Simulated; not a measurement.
**LiPt: a nudged elastic band by PAW and LAPW**

Aim: the energy along a path in LiPt (atom 1 (Li) and its images move by one cell vector b), by PAW and LAPW. All periodic images move together. Both runs start alike, so that frozen cores can be judged against all electrons.

Program: an electronic-structure code. Level of theory: DFT LDA, scalar-relativistic. These are calculated values, not measurements.

### 1 The starting structure

The cell holds 2 atoms (LiPt): a = 2.746 Å, b = 2.746 Å, c = 4.170 Å, α = 90.00°, β = 90.00°, γ = 120.00°.

Structure file:

```
Li Pt
1.0
     2.74628    0.00000    0.00000
    -1.37314    2.37835    0.00000
     0.00000    0.00000    4.17047
Li Pt
1 1
Direct
  0.00000 0.00000 0.50000
  0.66667 0.33333 0.00000
```

The cell is one relaxed in the Materials Project, used as it stands.

### 2 PAW on the default files

Contents of input.yaml:

```yaml
crystal:
  lattice:
    - [2.746276649, 0.0, 0.0]
    - [-1.3731383245, 2.3783453438, 0.0]
    - [0.0, 0.0, 4.17046502]
  atoms:
    - { symbol: Li, position: [0.0, 0.0, 0.5] }
    - { symbol: Pt, position: [0.6666666667, 0.3333333333, 0.0] }
kpoints:
  mp_grid: { grid: [9, 9, 6] }
scf:
  occupations: { method: fermi_dirac, width: 0.05 }
hamiltonian:
  xc: lda
  pseudopotentials: { kind: paw }
output:
  forces: true
neb:
  images: 3
  f_tol: 0.05
  max_iterations: 40
  relax_end_points: true
  final_atoms:
    - { symbol: Li, position: [0.0, 1.0, 0.5] }
    - { symbol: Pt, position: [0.6666666667, 0.3333333333, 0.0] }
```

Run with:

```sh
$ dft run input.yaml --threads 4 --pin off --max-ram 4096MiB --backend cpu --events-out ev --progress --plain --runs-dir out
```

### 6 Full-potential LAPW

Edit input.yaml of step 2 so:

```diff
@@ -14,3 +14,3 @@
   xc: lda
-  pseudopotentials: { kind: paw }
+  pseudopotentials: { kind: all_electron, lapw: { basis_error: 0.001 } }
 output:
```

(Steps that only read results are left out.)

Q: Predict the outcome of this session. Wanted: PAW: barrier forwards; PAW: barrier backwards; PAW: second end relative to first; PAW: highest image; LAPW: barrier forwards; LAPW: barrier backwards; LAPW: second end relative to first; LAPW: highest image.

**Answer**, as computed:

```
                          quantity                  value
             PAW: barrier forwards               0.093 eV
            PAW: barrier backwards               0.093 eV
 PAW: second end relative to first               0.000 eV
                PAW: highest image  3 of 0 to 4, climbing
              PAW: band iterations                      5
            LAPW: barrier forwards               0.093 eV
           LAPW: barrier backwards               0.093 eV
LAPW: second end relative to first               0.000 eV
               LAPW: highest image  3 of 0 to 4, climbing
             LAPW: band iterations                      5
```

**Reading.** PAW: The top lies 0.093 eV above the first end, or 4 kT at room temperature. The two ends lie within 1 meV of each other. Image 2 sits in a dip between two rises: the path passes through another minimum, and each half would need a band of its own. The program found one negative curvature at the climbing image, so it is a first-order saddle. LAPW: One curvature at the top is negative and the next is not: a first-order saddle point. The highest points differ by 0 meV between the methods. Since every periodic image moves, this is not the barrier of a lone defect. The price, with the outputs that each input asks for: 24 min for LAPW against 2.6 min for PAW, about 9 to one.

Time and hardware: of two timed runs behind this (inputs of 2 atoms), the shorter took 2.6 min of wall time and the longer 24 min, on 4 threads of Arm Neoverse N1. The hosts were shared with other jobs. The program was a development build.
